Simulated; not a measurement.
The cell is YCuW₂O₈ (P-1) from a database of computed structures; cell and atoms were relaxed with r2SCAN. Space group P-1 (No. 2), triclinic; a = 4.999 Å, b = 6.013 Å, c = 6.038 Å, α = 109.6°, β = 91.9°, γ = 113.1° in the conventional setting, 12.86 Å³ an atom. Around Y lie 6 O at 2.27–2.30 Å; around Cu lie 2 O at 1.83 Å; around W lie 6 O at 1.77–2.25 Å; around O lie 1 W at 1.78 Å and 1 Y at 2.27 Å; around O lie 1 W at 1.77 Å and 1 Y at 2.30 Å; around O lie 1 Cu at 1.83 Å and 2 W at 1.87–2.25 Å; around O lie 2 W at 1.96–2.11 Å and 1 Y at 2.28 Å.

The questions ask for values computed with a plane-wave code on this geometry. (Simulation; spin polarisation is off.)

Given (6×6×6 mesh): The r2SCAN gap is indirect, 1.33 eV (U₂ to k = (1/6, -1/2, -1/2)), below the direct gap of 1.51 eV at T₂.

Question: Estimate the gap with PBE on 6×6×6.

Answer: The PBE gap is indirect, 1.27 eV (U₂ to k = (1/6, -1/2, -1/2)), below the direct gap of 1.45 eV at T₂. The gap differs by -0.06 eV from r2SCAN's.

Question: What does HSE06 give for the gap (4×4×4 mesh)?

Answer: HSE06 gives an indirect gap of 2.38 eV, from U₂ to k = (1/6, -1/2, -1/2); the least direct gap is 2.58 eV at T₂. The gap differs by +1.05 eV from r2SCAN's.

Question: How does the gap change from r2SCAN to PBE0 (4×4×4)?

Answer: The PBE0 gap is indirect, 3.14 eV (U₂ to k = (1/6, -1/2, -1/2)), below the direct gap of 3.34 eV at T₂. The gap differs by +1.81 eV from r2SCAN's.

Question: Roughly how does the cost of the HSE06 run (4×4×4) compare with r2SCAN's (6×6×6)?

Answer: About 5 times as much (40 core-minutes against 7 core-minutes, on 8 threads of Arm Neoverse N1, on a shared host).

Spin-orbit coupling is left out, which matters wherever the heavy atoms make up the band edges.

Where an edge lies off the special points, it is a point of the mesh or the k point where a search put PBE's edge or least direct gap, reused for the other functionals, whose own edges may lie a little apart.

Coordinates of k points refer to the reciprocal vectors of the primitive cell of the runs.

The meshes of the hybrids are coarse, so their gaps aren't converged to the digits shown.
